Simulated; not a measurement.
Runs of the program on Pt. Symmetry: Fm-3m, No. 225, cubic system. The conventional cell has a = 3.922 Å, b = 3.922 Å, c = 3.922 Å, α = 90.00°, β = 90.00°, γ = 90.00°. Pt (site symmetry m-3m) has 12 Pt at 2.77 Å as nearest neighbours.

| task | level | potentials or basis | spin | cell | k mesh | cutoff (eV) | smearing | pressure (GPa) | V0 of scaled cells (Å³/atom) | B0 (GPa) |
| --- | --- | --- | --- | --- | --- | --- | --- | --- | --- | --- |
| relaxation of cell and atoms | LDA | all-electron LAPW, scalar-relativistic | off | relaxed | 12 × 12 × 12 | - | fermi-dirac 0.05 eV | 0.0 | - | - |
| single point | PBEsol | all-electron LAPW, scalar-relativistic | off | as given | 12 × 12 × 12 | 270 | gaussian 0.1 eV | -0.7 | - | - |
| equation of state | r2SCAN | all-electron LAPW, scalar-relativistic | off | as given | 12 × 12 × 12 | - | fermi-dirac 0.05 eV | - | 15.31 | (a) |
| equation of state | LDA | all-electron LAPW, scalar-relativistic | off | as given | 12 × 12 × 12 | - | fermi-dirac 0.05 eV | - | 14.77 | (b) |
| band structure | revPBE | all-electron LAPW, scalar-relativistic | off | as given | 12 × 12 × 12 | 270 | fermi-dirac 0.05 eV | 13.3 | - | - |
| equation of state | RPBE | all-electron LAPW, relativistic spinors | SOC, no magnetisation | as given | 9 × 9 × 9 | - | fermi-dirac 0.02 eV | - | 15.90 | (c) |

Alike in all rows: basis error allowed 0.001 eV/atom.

Q: Fill in the values left out.

A: (a) 271; (b) 306; (c) 230.

Runs at the PBE level aren't shown here.

Wall-clock times: PBEsol single point, 12 s; revPBE band structure, 14 s; LDA cell relaxation, 31 s; LDA equation of state, 1.8 min; r2SCAN equation of state, 2.5 min; RPBE equation of state with spin-orbit coupling, 6.2 min. They ran on one thread of Arm Neoverse N1 or Arm Neoverse V2. The times give a sense of scale, and aren't a controlled comparison. The hosts were shared with other jobs. The program was a development build.
